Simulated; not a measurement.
**NaGdO2 with scf.occupations, scf.max_iter changed**

Computed with a plane-wave PAW code (scalar-relativistic, PAW set soft_2): PBE+U (Gd 5 eV), collinear spin, 420 eV cutoff, k-mesh 6×6×6. These are the settings of the reference run.

Cell:

```xyz
8
Lattice="-2.3417 2.3417 5.3299 2.3417 -2.3417 5.3299 2.3417 2.3417 -5.3299" Properties=species:S:1:pos:R:3 pbc="T T T"
Na    0.0000    0.0000    5.3299
Na    2.3417    0.0000    2.6649
Gd    0.0000    0.0000    0.0000
Gd    0.0000    2.3417    2.6649
O     0.0000    0.0000    2.3436
O     0.0000    2.3417    5.0086
O     0.0000    2.3417    0.3213
O     0.0000    0.0000    8.3161
```

The reference run of this cell is solved again as a single point with these keys changed:

| key | reference run | changed run |
| --- | --- | --- |
| scf.occupations | {method: gaussian, width: 0.02} | {method: gaussian, width: 2.0} |
| scf.max_iter | not typed | 80 |

Problem. Does this change matter?

Solution. 

```
                                    quantity  reference run  changed run
energy, changed less reference (meV an atom)              0         65.6
                              pressure (GPa)            0.0          1.3
                        largest force (eV/Å)           0.00         0.07
                        gap on the mesh (eV)           3.49         3.51
                     moment of the cell (μB)          14.00        13.94
```

The energy moves by 66 meV an atom (0.52 eV for the cell). It took 17 iterations. The change was made on purpose as a fault (a smearing of electronvolts); the changed values aren't properties of NaGdO2.

Caveats: the reference run: open f or d shells may hold a state above the lowest; a single point, atoms not relaxed again; semilocal functionals make gaps too small and can close them.

Time and hardware: of two timed runs behind this (inputs of 8 atoms), the shorter took 9.8 s of wall time and the longer 35 s, on 8 threads of Arm Neoverse V1. Of these: PBE+U cell relaxation, 35 s. Launch command: `dft run input.yaml --threads 8 --pin off --max-ram 14336MiB --backend cpu --events-out ev --progress --plain --runs-dir out`. The hosts were shared with other jobs. The program was a development build.
